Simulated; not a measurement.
Stress against strain in Zr

```yaml
crystal:
  lattice:
    - [-1.81000, 1.81000, 1.81000]
    - [1.81000, -1.81000, 1.81000]
    - [1.81000, 1.81000, -1.81000]
  atoms:
    - { symbol: Zr, position: [0.00000, 0.00000, 0.00000] }
```

The geometry is COD entry 9008559, unchecked; take it as a test cell.

The calculation used an electronic-structure code, DFT, LDA, all-electron LAPW, scalar-relativistic.

Numerical set-up: a Γ-centred 16×16×16 k mesh, Fermi–Dirac smearing of 0.03 eV, basis error target 0.5 meV/atom, no spin polarisation.

The strain is applied along the Cartesian axes of the cell as listed (the other components stay zero). Fractional coordinates are held (clamped ions).

σ is the change of stress from the unstrained cell, whose pressure is -9.53 GPa (positive in compression); in σ tension is positive, so slopes are stress–strain coefficients at that pressure. In a metal the k mesh adds noise.

Only quantities that a quadratic follows smoothly over the whole series are listed; rougher ones are left out.

```tsv
εzz	σzz (GPa)	σxx (GPa)
-0.0200	-0.99	-1.61
0.0000	0.00	0.00
0.0100	0.51	0.72
0.0200	0.98	1.40
```

(1) Fit the series and read off the stiffness at zero strain.

(2) One run, at εzz = -0.0100, is withheld. Predict its row.

Answers

(1) Least-squares fits y = p0 + p1 x + p2 x² to the rows give σzz (GPa): p1 = 49.4, p2 = -30; σxx (GPa): p1 = 75.2, p2 = -260. So C11 = 49 GPa and C12 = 75 GPa, which gives B = (C11 + 2 C12)/3 = 66 GPa.

(2) The fits give -0.49, -0.78; the run gave -0.52, -0.76.

Time and hardware: 5 timed runs behind this took 9.6 to 14 s of wall time each (median 14 s), on one thread of Intel Xeon 6975P-C (Granite Rapids) or Intel Xeon Platinum 8488C (Sapphire Rapids). Launch command: `dft run input.yaml --threads 1 --pin off --max-ram 3072MiB --backend cpu --events-out ev --progress --plain --runs-dir out`. The hosts were shared, and the program was a development build.
